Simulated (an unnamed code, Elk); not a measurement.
TiPd: levels with and without spin–orbit coupling

```yaml
crystal:
  lattice:
    - [3.17580, 0.00000, 0.00000]
    - [0.00000, 3.17580, 0.00000]
    - [0.00000, 0.00000, 3.17580]
  atoms:
    - { symbol: Ti, position: [0.50000, 0.50000, 0.50000] }
    - { symbol: Pd, position: [0.00000, 0.00000, 0.00000] }
```

Atoms are numbered in the order listed.

The conventional cell has a = 3.176 Å, b = 3.176 Å, c = 3.176 Å, α = 90.00°, β = 90.00°, γ = 90.00°. Around Ti (atom 1) lie 8 Pd at 2.75 Å. Pd (atom 2) has 8 Ti at 2.75 Å as nearest neighbours.

Structure from Materials Project entry mp-11546 (possibly hypothetical), not relaxed further.

Spin polarisation is left out, and whether a magnetic state lies lower isn't shown here.

All numbers are computed: DFT, PBE, all-electron APW+lo, Dirac cores, scalar-relativistic bands (Elk 11.2.3 with local patches); DFT, PBE, all-electron APW+lo, Dirac cores, scalar-relativistic bands with second-variational spin-orbit coupling (Elk 11.2.3 with local patches).

The runs use a Γ-centred 10×10×10 k mesh, Fermi–Dirac smearing of 0.0272 eV, R·Kmax = 8 on the mean sphere radius, lmax = 10, no spin polarisation; the unnamed code's LAPW agrees with Elk's plain run of this crystal in finding no gap (where the two part, Elk's levels and gaps are left out).

Levels between -6 and 4 eV, each run counted from its own valence-band top where it has a gap, else its Fermi level. Scalar levels are listed once for both spins; with the coupling every spinor state is counted. Levels near the edges of the range can cross them.

At Γ (0.000, 0.000, 0.000) the scalar-relativistic levels are -5.10 (×2), -2.99 (×3), 0.44 (×2), 2.11 (×3). What are they with spin–orbit coupling?

-5.12 (×4), -3.09 (×4), -2.83 (×2), 0.44 (×4), 2.08 (×4), 2.16 (×2).

At M (0.500, 0.500, 0.000) the scalar-relativistic levels are -5.29, -4.98, -3.92 (×2), -1.91, -0.71, 0.49 (×2), 0.87, 2.15 (×2), 2.25. What are they with spin–orbit coupling?

-5.31 (×2), -5.01 (×2), -3.99 (×2), -3.86 (×2), -1.91 (×2), -0.72 (×2), 0.41 (×2), 0.57 (×2), 0.87 (×2), 2.14 (×2), 2.17 (×2), 2.26 (×2).

At X (0.000, 0.500, 0.000) the scalar-relativistic levels are -4.83, -4.21, -3.47, -3.29 (×2), -2.60, -0.85, -0.53, 0.37 (×2), 1.53, 2.88. What are they with spin–orbit coupling?

-4.84 (×2), -4.25 (×2), -3.47 (×2), -3.40 (×2), -3.22 (×2), -2.57 (×2), -0.85 (×2), -0.53 (×2), 0.34 (×2), 0.40 (×2), 1.53 (×2), 2.88 (×2).

Wall time of the runs with 2 atoms in the input: unnamed code, 29 s on one thread (processor not recorded). The times give a sense of scale. Some hosts were shared, so the times are rough. The unnamed code was a development build.
